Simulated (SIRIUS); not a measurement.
# ZrS2 (P-3m1) in SIRIUS: convergence with k mesh

Aim: find how far k mesh must go before the results for ZrS2 settle, at LDA. This setting moves, with any that are tied to it; all else stays.

Everything below comes from runs of SIRIUS 7.12.0. Logs are shortened: lines on timing, memory, paths and dates and some standing lists are left out, and cuts for length are marked. The log counts tension as positive stress, the text compression.

## 1. Starting point

Symmetry: P-3m1, No. 164, trigonal system. The conventional cell has a = 3.691 Å, b = 3.691 Å, c = 6.041 Å, α = 90.00°, β = 90.00°, γ = 120.00°. Zr (site symmetry -3m) has 6 S at 2.57 Å as nearest neighbours. S (site symmetry 3m) is surrounded by 3 Zr at 2.57 Å.

The cell is a database's computed one.

## 2. With k mesh 1 × 1 × 1

The input, sirius.json:

```json
{
  "control": {
    "processing_unit": "cpu",
    "std_evp_solver_name": "lapack",
    "gen_evp_solver_name": "lapack",
    "verbosity": 2,
    "print_forces": true,
    "ortho_rf": true,
    "use_second_variation": true,
    "rmt_max": 3.0,
    "num_bands_to_print": 24,
    "save_wf": true
  },
  "parameters": {
    "electronic_structure_method": "full_potential_lapwlo",
    "xc_functionals": ["XC_LDA_X", "XC_LDA_C_PW"],
    "core_relativity": "dirac",
    "valence_relativity": "iora",
    "num_fv_states": 30,
    "smearing": "fermi_dirac",
    "smearing_width": 0.0018374661,
    "pw_cutoff": 20,
    "gk_cutoff": 3.51,
    "lmax_apw": 10,
    "lmax_rho": 8,
    "lmax_pot": 8,
    "num_mag_dims": 0,
    "auto_rmt": 0,
    "ngridk": [1, 1, 1],
    "shiftk": [0, 0, 0],
    "num_dft_iter": 80,
    "energy_tol": 1e-07,
    "density_tol": 1e-05,
    "use_symmetry": true
  },
  "settings": {"tol_ne": 1e-10},
  "iterative_solver": {"type": "exact"},
  "mixer": {"type": "anderson", "beta": 0.5, "max_history": 8},
  "unit_cell": {
    "lattice_vectors": [[6.9757020403, 0.0, 0.0], [-3.4878510202, 6.0411351761, 0.0], [0.0, 0.0, 11.4159810467]],
    "atom_types": ["S", "Zr"],
    "atom_files": {"S": "S.json", "Zr": "Zr.json"},
    "atoms": {
      "S": [[0.3333333333, 0.6666666667, 0.23790997], [0.6666666667, 0.3333333333, 0.76209003]],
      "Zr": [[0.0, 0.0, 0.0]]
    }
  }
}
```

The input, S.json:

```json
{
  "name": "sulphur",
  "symbol": "S",
  "number": 16,
  "mass": 32.065,
  "rmin": 1e-06,
  "rmt": 2.26,
  "nrmt": 800,
  "rinf": 13.52,
  "core": "1s",
  "valence": [
    {"basis": [{"enu": -0.03, "dme": 0, "n": 0, "auto": 0}, {"enu": -0.03, "dme": 1, "n": 0, "auto": 0}]},
    {"l": 0, "n": 1, "basis": [{"enu": -0.0666, "dme": 0, "n": 0, "auto": 0}]},
    {"l": 1, "n": 2, "basis": [{"enu": 0.07, "dme": 0, "n": 0, "auto": 0}]},
    {"l": 2, "n": 3, "basis": [{"enu": 0.07, "dme": 0, "n": 0, "auto": 0}]},
    {"l": 3, "n": 4, "basis": [{"enu": 0.07, "dme": 0, "n": 0, "auto": 0}]}
  ],
  "lo": [
    {
      "l": 0,
      "basis": [{"enu": -0.0666, "dme": 0, "n": 0, "auto": 0}, {"enu": -0.0666, "dme": 1, "n": 0, "auto": 0}]
    },
    {
      "l": 0,
      "basis": [{"enu": -0.0666, "dme": 1, "n": 0, "auto": 0}, {"enu": -0.0666, "dme": 2, "n": 0, "auto": 0}]
    },
    {
      "l": 0,
      "basis": [{"enu": -7.4063, "dme": 0, "n": 2, "auto": 1}, {"enu": -7.4063, "dme": 1, "n": 2, "auto": 1}]
    },
    {
      "l": 0,
      "basis": [{"enu": -0.0666, "dme": 0, "n": 0, "auto": 0}, {"enu": 2.2828, "dme": 0, "n": 0, "auto": 0}]
    },
    {"l": 1, "basis": [{"enu": 0.07, "dme": 0, "n": 0, "auto": 0}, {"enu": 0.07, "dme": 1, "n": 0, "auto": 0}]},
    {
      "l": 1,
      "basis": [{"enu": -5.4182, "dme": 0, "n": 2, "auto": 1}, {"enu": -5.4182, "dme": 1, "n": 2, "auto": 1}]
    },
    {
      "l": 1,
      "basis": [{"enu": -5.4182, "dme": 1, "n": 2, "auto": 1}, {"enu": 0.07, "dme": 0, "n": 0, "auto": 0}]
    },
    {"l": 1, "basis": [{"enu": 0.07, "dme": 0, "n": 0, "auto": 0}, {"enu": 3.6725, "dme": 0, "n": 0, "auto": 0}]},
    {"l": 2, "basis": [{"enu": 0.07, "dme": 0, "n": 0, "auto": 0}, {"enu": 0.07, "dme": 1, "n": 0, "auto": 0}]},
    {"l": 2, "basis": [{"enu": 0.07, "dme": 1, "n": 0, "auto": 0}, {"enu": 0.07, "dme": 2, "n": 0, "auto": 0}]},
    {"l": 2, "basis": [{"enu": 0.07, "dme": 0, "n": 0, "auto": 0}, {"enu": 3.1243, "dme": 0, "n": 0, "auto": 0}]},
    {"l": 3, "basis": [{"enu": 0.07, "dme": 0, "n": 0, "auto": 0}, {"enu": 0.07, "dme": 1, "n": 0, "auto": 0}]}
  ],
  "free_atom": [... radial grid and density of the free atom, the start of the SCF ...]
}
```

The input, Zr.json:

```json
{
  "name": "zirconium",
  "symbol": "Zr",
  "number": 40,
  "mass": 91.224,
  "rmin": 1e-06,
  "rmt": 2.51,
  "nrmt": 800,
  "rinf": 17.42,
  "core": "1s2s2p3s3p3d",
  "valence": [
    {"basis": [{"enu": -0.03, "dme": 0, "n": 0, "auto": 0}, {"enu": -0.03, "dme": 1, "n": 0, "auto": 0}]},
    {"l": 0, "n": 1, "basis": [{"enu": 0.07, "dme": 0, "n": 0, "auto": 0}]},
    {"l": 1, "n": 2, "basis": [{"enu": 0.07, "dme": 0, "n": 0, "auto": 0}]},
    {"l": 2, "n": 3, "basis": [{"enu": 0.07, "dme": 0, "n": 0, "auto": 0}]},
    {"l": 3, "n": 4, "basis": [{"enu": 0.07, "dme": 0, "n": 0, "auto": 0}]}
  ],
  "lo": [
    {"l": 0, "basis": [{"enu": 0.07, "dme": 0, "n": 0, "auto": 0}, {"enu": 0.07, "dme": 1, "n": 0, "auto": 0}]},
    {
      "l": 0,
      "basis": [{"enu": -1.7912, "dme": 0, "n": 4, "auto": 1}, {"enu": -1.7912, "dme": 1, "n": 4, "auto": 1}]
    },
    {
      "l": 0,
      "basis": [{"enu": -1.7912, "dme": 1, "n": 4, "auto": 1}, {"enu": 0.07, "dme": 0, "n": 0, "auto": 0}]
    },
    {"l": 0, "basis": [{"enu": 0.07, "dme": 0, "n": 0, "auto": 0}, {"enu": 2.6096, "dme": 0, "n": 0, "auto": 0}]},
    {"l": 1, "basis": [{"enu": 0.07, "dme": 0, "n": 0, "auto": 0}, {"enu": 0.07, "dme": 1, "n": 0, "auto": 0}]},
    {
      "l": 1,
      "basis": [{"enu": -0.9859, "dme": 0, "n": 4, "auto": 1}, {"enu": -0.9859, "dme": 1, "n": 4, "auto": 1}]
    },
    {
      "l": 1,
      "basis": [{"enu": -0.9859, "dme": 1, "n": 4, "auto": 1}, {"enu": 0.07, "dme": 0, "n": 0, "auto": 0}]
    },
    {"l": 1, "basis": [{"enu": 0.07, "dme": 0, "n": 0, "auto": 0}, {"enu": 2.9906, "dme": 0, "n": 0, "auto": 0}]},
    {"l": 2, "basis": [{"enu": 0.07, "dme": 0, "n": 0, "auto": 0}, {"enu": 0.07, "dme": 1, "n": 0, "auto": 0}]},
    {"l": 2, "basis": [{"enu": 0.07, "dme": 1, "n": 0, "auto": 0}, {"enu": 0.07, "dme": 2, "n": 0, "auto": 0}]},
    {"l": 2, "basis": [{"enu": 0.07, "dme": 0, "n": 0, "auto": 0}, {"enu": 2.5462, "dme": 0, "n": 0, "auto": 0}]},
    {"l": 3, "basis": [{"enu": 0.07, "dme": 0, "n": 0, "auto": 0}, {"enu": 0.07, "dme": 1, "n": 0, "auto": 0}]},
    {"l": 3, "basis": [{"enu": 0.07, "dme": 0, "n": 0, "auto": 0}, {"enu": 2.8319, "dme": 0, "n": 0, "auto": 0}]}
  ],
  "free_atom": [... radial grid and density of the free atom, the start of the SCF ...]
}
```

The input, sirius_start.json:

```json
{
  "control": {
    "processing_unit": "cpu",
    "std_evp_solver_name": "lapack",
    "gen_evp_solver_name": "lapack",
    "verbosity": 1,
    "print_forces": false,
    "ortho_rf": true,
    "use_second_variation": true,
    "rmt_max": 3.0,
    "num_bands_to_print": 24,
    "save_wf": false
  },
  "parameters": {
    "electronic_structure_method": "full_potential_lapwlo",
    "xc_functionals": ["XC_LDA_X", "XC_LDA_C_PW"],
    "core_relativity": "dirac",
    "valence_relativity": "iora",
    "num_fv_states": 30,
    "smearing": "fermi_dirac",
    "smearing_width": 0.0055123983,
    "pw_cutoff": 20,
    "gk_cutoff": 2.8,
    "lmax_apw": 10,
    "lmax_rho": 8,
    "lmax_pot": 8,
    "num_mag_dims": 0,
    "auto_rmt": 0,
    "ngridk": [1, 1, 1],
    "shiftk": [0, 0, 0],
    "num_dft_iter": 30,
    "energy_tol": 0.01,
    "density_tol": 0.05,
    "use_symmetry": true
  },
  "settings": {"tol_ne": 1e-10},
  "iterative_solver": {"type": "exact"},
  "mixer": {"type": "anderson", "beta": 0.5, "max_history": 8},
  "unit_cell": {
    "lattice_vectors": [[6.9757020403, 0.0, 0.0], [-3.4878510202, 6.0411351761, 0.0], [0.0, 0.0, 11.4159810467]],
    "atom_types": ["S", "Zr"],
    "atom_files": {"S": "S.json", "Zr": "Zr.json"},
    "atoms": {
      "S": [[0.3333333333, 0.6666666667, 0.23790997], [0.6666666667, 0.3333333333, 0.76209003]],
      "Zr": [[0.0, 0.0, 0.0]]
    }
  }
}
```

Potentials or basis: all-electron FP-LAPW, apw+lo standard.

Launch:

```sh
OMP_NUM_THREADS=1 sirius.scf --input=sirius_start.json --output=start.json
OMP_NUM_THREADS=1 sirius.scf --input=sirius.json --output=output.json --task=1
```

Log:

```text
[info] SIRIUS version : 7.12.0
[info] number of MPI ranks           : 1
[info] MPI grid                      : 1 1
[info] maximum number of OMP threads : 1
[fft] FFT context for density and potential
[fft] =====================================
[fft]   plane wave cutoff                     : 20
[fft]   grid size                             : 48 48 75   total : 172800
[fft]   grid limits                           : -23 24   -23 24   -37 37
[fft]   number of G-vectors within the cutoff : 64909
[fft]   number of G-shells                    : 3217
[fft] FFT context for coarse grid
[fft] =====================================
[fft]   plane wave cutoff                     : 7.02
[fft]   grid size                             : 18 18 30   total : 9720
[fft]   grid limits                           : -8 9   -8 9   -14 15
[fft]   number of G-vectors within the cutoff : 2803
[fft]   number of G-shells                    : 184
[unit cell] lattice vectors
[unit cell]   a1 :       6.9757020403      0.0000000000      0.0000000000
[unit cell]   a2 :      -3.4878510202      6.0411351761      0.0000000000
[unit cell]   a3 :       0.0000000000      0.0000000000     11.4159810467
[unit cell] reciprocal lattice vectors
[unit cell]   b1 :       0.9007244390      0.5200334974     -0.0000000000
[unit cell]   b2 :       0.0000000000      1.0400669947      0.0000000000
[unit cell]   b3 :       0.0000000000     -0.0000000000      0.5503850507
[unit cell] unit cell volume :       481.08267213 [a.u.^3]
[unit cell] 1/sqrt(omega)    :         0.04559216
[unit cell] MT volume        :       162.94227602 (33.87%)
[unit cell] IT volume        :       318.14039611 (66.13%)
[unit cell] number of atom types : 2
[unit cell] type id : 0 symbol :  S mt_radius :   2.260000 num_atoms : 2
[unit cell] type id : 1 symbol : Zr mt_radius :   2.510000 num_atoms : 1
[unit cell] total number of atoms : 3
[unit cell] number of symmetry classes : 2
[unit cell] atom id  type id  class id             position                      vector_field
[unit cell] ------------------------------------------------------------------------------------------
[unit cell]      0        0        0      0.33333   0.66667   0.23791      0.00000   0.00000   0.00000
[unit cell]      1        0        0      0.66667   0.33333   0.76209      0.00000   0.00000   0.00000
[unit cell]      2        1        1      0.00000   0.00000   0.00000      0.00000   0.00000   0.00000
[unit cell] atom id         position (Cartesian, a.u.)
[unit cell] ---------------------------------------------
[unit cell]      0      -0.000000    4.027423    2.715976
[unit cell]      1       3.487851    2.013712    8.700005
[unit cell]      2       0.000000    0.000000    0.000000
[unit cell] class id : 0 atom id : 0 1
[unit cell] class id : 1 atom id : 2
[... 317 lines left out ...]
[generate_core_charge_density]   n,l,k : 3 1 2  energy :         -11.17483624
[generate_core_charge_density]   n,l,k : 3 2 2  energy :          -6.16337179
[generate_core_charge_density]   n,l,k : 3 2 3  energy :          -6.07146605
[find] Total energy                   :   -4391.22276346 (Ha),   -8782.44552693 (Ry)
[find] iteration : 1, RMS (target) : 1.9551e-02 (1.0000e-05) , energy difference (target) : -1.1844e-04 (1.0000e-07)
[find] Total energy                   :   -4391.22315873 (Ha),   -8782.44631747 (Ry)
[find] iteration : 2, RMS (target) : 6.1840e-03 (1.0000e-05) , energy difference (target) : -3.9527e-04 (1.0000e-07)
[find] Total energy                   :   -4391.22315876 (Ha),   -8782.44631753 (Ry)
[... 19 lines left out ...]
[find] valence_eval_sum               :    -100.71534161
[find] core_eval_sum                  :   -2479.22777345
[find] kinetic energy                 :    4512.64706015
[find] enuc                           :   -5303.74180636
[find] <rho|V^{XC}>                   :    -210.99955091
[find] <rho|E^{XC}>                   :    -159.33315595
[find] <mag|B^{XC}>                   :       0.00000000
[find] <rho|V^{H}>                    :   -6881.59062430
[find] smearing (-TS)                 :      -0.00004315
[find] SCF correction                 :       0.00003699
[find] Total energy                   :   -4391.22317732 (Ha),   -8782.44635464 (Ry)
[find] Free energy (E-TS)             :   -4391.22322047 (Ha),   -8782.44644094 (Ry)
[find] band gap (eV)                  :       0.76527730
[find] Efermi                         :       0.18092285
[find] iteration : 7, RMS (target) : 2.6190e-06 (1.0000e-05) , energy difference (target) : -4.8120e-08 (1.0000e-07)
[find] converged after 8 SCF iterations!
[find] Charges and magnetic moments
[find] --------------------------------------------------------------------------------
[find] atom      charge    core leakage
[find] --------------------------------------------------------------------------------
[find]    0   14.950635    0.000000e+00
[find]    1   14.950635    0.000000e+00
[find]    2   37.650489    5.310349e-06
[find] total core leakage    : 5.31034889e-06
[find] interstitial charge   : 4.448234
[find] total charge          : 71.999993
[find] Energy
[find] --------------------------------------------------------------------------------
[find] valence_eval_sum               :    -100.71534161
[find] core_eval_sum                  :   -2479.22777345
[find] kinetic energy                 :    4512.64706015
[find] enuc                           :   -5303.74180636
[find] <rho|V^{XC}>                   :    -210.99955091
[find] <rho|E^{XC}>                   :    -159.33315595
[find] <mag|B^{XC}>                   :       0.00000000
[find] <rho|V^{H}>                    :   -6881.59062430
[find] smearing (-TS)                 :      -0.00004315
[find] SCF correction                 :       0.00003699
[find] Total energy                   :   -4391.22317732 (Ha),   -8782.44635464 (Ry)
[find] Free energy (E-TS)             :   -4391.22322047 (Ha),   -8782.44644094 (Ry)
[find] band gap (eV)                  :       0.76527730
[find] Efermi                         :       0.18092285
[ground_state]
[ground_state] ==== total Forces in Ha/bohr =====
[ground_state] atom:    0, force:      -0.0000000      0.0000000     -0.0932261
[ground_state] atom:    1, force:       0.0000000     -0.0000000      0.0932261
[ground_state] atom:    2, force:       0.0000000      0.0000000      0.0000000
[ground_state] ==== contribution from density =====
[ground_state] atom:    0, force:       0.0000000     -0.0000000      0.3528449
[ground_state] atom:    1, force:      -0.0000000      0.0000000     -0.3528449
[ground_state] atom:    2, force:       0.0000000      0.0000000      0.0000000
[ground_state] ==== contribution from Hartree potential =====
[ground_state] atom:    0, force:      -0.0000000      0.0000000     -0.1851071
[ground_state] atom:    1, force:       0.0000000     -0.0000000      0.1851071
[ground_state] atom:    2, force:       0.0000000      0.0000000      0.0000000
[ground_state] ==== contribution from IBS =====
[ground_state] atom:    0, force:       0.0000000      0.0000000     -0.2609639
[ground_state] atom:    1, force:      -0.0000000     -0.0000000      0.2609639
[ground_state] atom:    2, force:       0.0000000      0.0000000      0.0000000
```

It took 37 s on 1 thread of Arm Neoverse V2, shared host; peak memory 0.45 GiB.

What came out:

* Free energy: -119491.2711 eV
* Largest force: 4.794 eV/Å
* Band gap on the k mesh: 0.77 eV, direct
* All electrons inside the program's atomic spheres: Zr 37.65; S 14.95 (radii S 2.26, Zr 2.51 bohr)

## 3. With k mesh 2 × 2 × 1

sirius.json: that of step 2 with these lines changed.

```diff
@@ -28,3 +28,3 @@
     "auto_rmt": 0,
-    "ngridk": [1, 1, 1],
+    "ngridk": [2, 2, 1],
     "shiftk": [0, 0, 0],
```

S.json is that of step 2.

Zr.json is that of step 2.

sirius_start.json is that of step 2.

Potentials or basis: all-electron FP-LAPW, apw+lo standard.

Launch:

```sh
OMP_NUM_THREADS=1 sirius.scf --input=sirius_start.json --output=start.json
OMP_NUM_THREADS=1 sirius.scf --input=sirius.json --output=output.json --task=1
```

It took 40 s on 1 thread of Arm Neoverse V2, shared host; peak memory 0.46 GiB.

Results:

```
Free energy                                       : -119497.6971 eV
Largest force                                     : 0.717 eV/Å
Band gap on the k mesh                            : 0.87 eV, indirect (least direct gap 1.21 eV)
All electrons inside the program's atomic spheres : Zr 37.60; S 14.77 (radii S 2.26, Zr 2.51 bohr)
```

(Continued in part 2 of 2.)
